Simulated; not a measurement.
The following input was run with an electronic-structure code.

```yaml
crystal:
  lattice:
    - [3.635, 0.0, 0.0]
    - [0.0, 3.635, 0.0]
    - [0.0, 0.0, 3.635]
  atoms:
    - { symbol: Mg, position: [0.0, 0.0, 0.0] }
    - { symbol: Tl, position: [0.5, 0.5, 0.5] }
basis:
  ecutwfc: 420
kpoints:
  mp_grid: { grid: [12, 12, 12] }
hamiltonian:
  xc: pbesol
scf:
  occupations: { method: gaussian, width: 0.1 }
output:
  forces: true
  stress: true
  eigenvalues: true
  populations: true
```

Command:
```bash
dft run input.yaml --threads 1 --pin off --max-ram 2560MiB --backend cpu --events-out ev --progress --plain --runs-dir out
```

Computed with DFT PBEsol, scalar-relativistic, plane waves, PAW.

From the run's log, abridged (iterations and final results):

```
SCF iter   1: F=—  HF=-13207.903086 eV  |F-HF|=—  |Δ(HF+E_count)|=         —  Δρ=3.32e-3  dr2=7.47e-3  ethr=1.77e-3  ⟨swp⟩=5.3  Hψ=6651  notcnv=0
SCF iter   2: F=—  HF=-13207.900021 eV  |F-HF|=—  |Δ(HF+E_count)|=   3.07e-3  Δρ=1.77e-3  dr2=2.90e-3  ethr=3.25e-5  ⟨swp⟩=1.3  Hψ=2069  notcnv=0
SCF iter   3: F=—  HF=-13207.898754 eV  |F-HF|=—  |Δ(HF+E_count)|=   1.27e-3  Δρ=2.69e-4  dr2=3.08e-5  ethr=1.26e-5  ⟨swp⟩=2.4  Hψ=1765  notcnv=0
SCF iter   4: F=—  HF=-13207.898742 eV  |F-HF|=—  |Δ(HF+E_count)|=   1.23e-5  Δρ=7.17e-5  dr2=2.08e-6  ethr=1.34e-7  ⟨swp⟩=2.0  Hψ=2250  notcnv=0
SCF iter   5: F=—  HF=-13207.898741 eV  |F-HF|=—  |Δ(HF+E_count)|=   8.63e-7  Δρ=1.87e-5  dr2=2.72e-7  ethr=9.03e-9  ⟨swp⟩=2.0  Hψ=2193  notcnv=0
SCF iter   6: F=-13207.898741 eV  HF=-13207.898741 eV  |F-HF|=4.52e-9  |Δ(HF+E_count)|=   7.56e-8  Δρ=2.70e-6  dr2=1.43e-9  ethr=4.35e-10  ⟨swp⟩=6.5  Hψ=5886  notcnv=0
SCF 1 converged in 6 iterations: F = -13207.898741 eV  dr2 = 1.43e-9
SCF converged after 6 iterations
Free energy (F): -13207.898741 eV
Harris-Foulkes:  -13207.898741 eV  (|F-HF|=4.52e-9)
Internal energy: -13207.895849 eV  (E = F + TS)
E sigma→0 (E₀):  -13207.897295 eV
Entropy (-TS):   -0.002892 eV (-1.446 meV/atom)
Fermi energy:    9.176086 eV
--- Per-component energies (eV) ---
  E_band       = -335.762893
  E_kinetic    = 409.634658
  E_local      = -2422.987556  (includes V_loc(G=0)·N_el)
  E_nonlocal   = 414.930030
  E_hartree    = 872.143680
  E_xc         = -257.551958
  E_vxc        = -179.662576  (∫ρ·V_xc dr)
  E_paw        = -10299.449445  (= ΣΔE_a)
  E_vpaw       = -301.963642  (= ΣTr[D̂ρ^β])
  E_aug_tail   = 0.000034  (compensation charges beyond the density's cutoff)
  E_ewald      = -1924.712419
  E_core_change = 0.097127  (= ΣΔE_core)
  E_smearing   = -0.002892  (= −TS)
--- Forces (eV/Å), atoms counted from 1 ---
  atom   1  Mg     0.00000000     0.00000000     0.00000000
  atom   2  Tl     0.00000000     0.00000000     0.00000000
--- Stress (GPa, compression-positive) ---
       -0.397842       0.000000       0.000000
        0.000000      -0.397842       0.000000
        0.000000       0.000000      -0.397842
  P = ⅓ Tr σ = -0.3978 GPa (-3.978 kbar)
--- Band table (eV; the first three rows and the last of 84) ---
  k-point 0: bands = ["-67.0802", "-34.0203", "-34.0203", "-34.0203", "-2.5741", "-2.5741", "-2.2200", "-2.2200", "-2.2200", "-0.4127", "11.6076", "11.6076", "11.6076", "12.6188", "14.4493", "14.4493"]
  k-point 1: bands = ["-67.0802", "-34.0205", "-34.0203", "-34.0203", "-2.5719", "-2.5544", "-2.2289", "-2.2289", "-2.2191", "-0.3316", "10.4443", "11.7002", "11.7002", "13.1397", "14.4858", "15.2766"]
  k-point 2: bands = ["-67.0801", "-34.0212", "-34.0202", "-34.0202", "-2.5656", "-2.5021", "-2.2531", "-2.2531", "-2.2165", "-0.0868", "8.8336", "11.9720", "11.9720", "13.4916", "14.5929", "17.0898"]
  k-point 83: bands = ["-67.0798", "-34.0232", "-34.0232", "-34.0232", "-2.5260", "-2.5260", "-2.5260", "-2.0183", "-2.0183", "5.5259", "8.8978", "8.8978", "8.8978", "11.2576", "11.2576", "11.2576"]
--- Löwdin populations: 2 sites ---
  site symbol q [e]
     0     Mg      8.5636
     1     Tl     14.3108
  spilling = 0.005461 (of n_electrons = 23.000000)
```

The calculation finished and met its thresholds.

It took 4.4 s on 1 thread of Arm Neoverse V1, on a shared host, peak memory 0.33 GiB.

Spin–orbit coupling is left out, which can shift energies with elements as heavy as these.